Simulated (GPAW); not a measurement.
Runs of GPAW 26.7.0 on ZnS (Wurtzite-2H). The structure is hexagonal, space group P6_3mc (No. 186). Conventional cell: a = 3.811 Å, b = 3.811 Å, c = 6.234 Å, α = 90.00°, β = 90.00°, γ = 120.00°. Around Zn (site symmetry 3m) lie 4 S at 2.31 to 2.40 Å. Around S (site symmetry 3m) lie 4 Zn at 2.31 to 2.40 Å. 

```tsv
task	level	potentials or basis	cell	k mesh	cutoff (eV)	smearing	maxiter	convergence	optimizer	fmax	max steps	gap on the mesh (eV)	pressure (GPa)	largest force (eV/Å)
single point	LDA	the program's PAW data sets (release 1.2.1) made for this functional, pw	P6_3mc, 19.6 Å³/atom	7 × 7 × 4	450	fermi-dirac 0.05 eV	120	default	-	-	-	(a)	-4.7	0.29
relaxation of cell and atoms	PBEsol	PAW data sets generated in the run's folder for this functional, pw	relaxed	6 × 6 × 3	600	fermi-dirac 0.05 eV	150	density=1e-05 forces=0.0001	BFGS	0.02 eV/Å	60	2.16	0.1	0.02
dielectric tensor	LDA	the program's PAW data sets (release 1.2.1) made for this functional, pw	P6_3mc, 20.19 Å³/atom	7 × 7 × 4	400	fermi-dirac 0.001 eV	150	-	-	-	-	1.83	-	-
dielectric tensor	LDA	the program's PAW data sets (release 1.2.1) made for this functional, pw	P6_3mc, 19.01 Å³/atom	7 × 7 × 4	400	fermi-dirac 0.001 eV	150	-	-	-	-	2.09	-	-
dielectric tensor	LDA	the program's PAW data sets (release 1.2.1) made for this functional, pw	P6_3mc, 19.31 Å³/atom	7 × 7 × 4	400	fermi-dirac 0.001 eV	150	-	-	-	-	(b)	-	-
```

Alike in all rows: no spin polarisation.

Q: Fill in the values left out.

A: (a) 1.99; (b) 2.04.

Caveats: the long-wavelength limit can be off by several per cent where d states take part (some runs); the cutoff is short for stress and forces, so pressures can be off by a GPa or more (some runs); the real-space grid changes only in steps as the cell moves (some runs).

A k mesh can miss the band edges.

Timing: 5 timed runs behind this (inputs of 4 atoms) took 24 s to 9.1 min of wall time each (median 7.3 min), on one thread of various Arm Neoverse and Intel Xeon processors. For example: LDA single point, 24 s; PBEsol cell relaxation, 7.3 min. Each time covers all that its run computed. The hosts were shared with other jobs.
